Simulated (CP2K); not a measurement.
SiO2:

```
Si O
1.0
     4.23317    0.00000    0.00000
     0.00000    4.23317    0.00000
     0.00000    0.00000    2.69349
Si O
2 4
Direct
  0.00000 0.00000 0.00000
  0.50000 0.50000 0.50000
  0.80684 0.19316 0.50000
  0.30684 0.30684 0.00000
  0.19316 0.80684 0.50000
  0.69316 0.69316 0.00000
```

The cell comes from a database or a generator and needn't be the stable form of this composition.

Base run:

| Quantity | Value |
| --- | --- |
| Program | CP2K 2026.2 |
| Functional | TPSS |
| Potentials or basis | POTENTIAL_UZH Si GTH-PBE-q4, O GTH-PBE-q6; DZVP-MOLOPT-PBE-GTH basis |
| Density cutoff | 11565 eV |
| k mesh | 6 × 6 × 10 |
| Occupations | fermi-dirac, width 0.05 eV |
| Spin | no spin polarisation |

Its results: band gap on the k mesh 5.30 eV, direct; pressure -2.8 GPa; largest force 0.099 eV/Å.

The run is repeated on the same cell with these changes: functional from TPSS to PBE. What comes out?

Band gap on the k mesh 4.92 eV, direct; pressure 0.7 GPa; largest force 0.071 eV/Å.

TPSS gives the wider gap, since meta-GGAs in the generalised Kohn-Sham scheme recover part of the derivative discontinuity.

Caveats: the basis of atomic orbitals isn't converged, which shifts pressures, moduli and gaps; the potentials were made for another functional, which shifts forces and pressure (some runs).

Wall-clock times with 6 atoms in the input: PBE band structure, 45 s; TPSS band structure, 1.7 min. They ran on one thread of Arm Neoverse V1. Launch command: `OMP_NUM_THREADS=1 cp2k.psmp -i sio2_bands.inp -o sio2_bands.out`. Each time covers all that its run computed. The hosts were shared, so the times are rough.
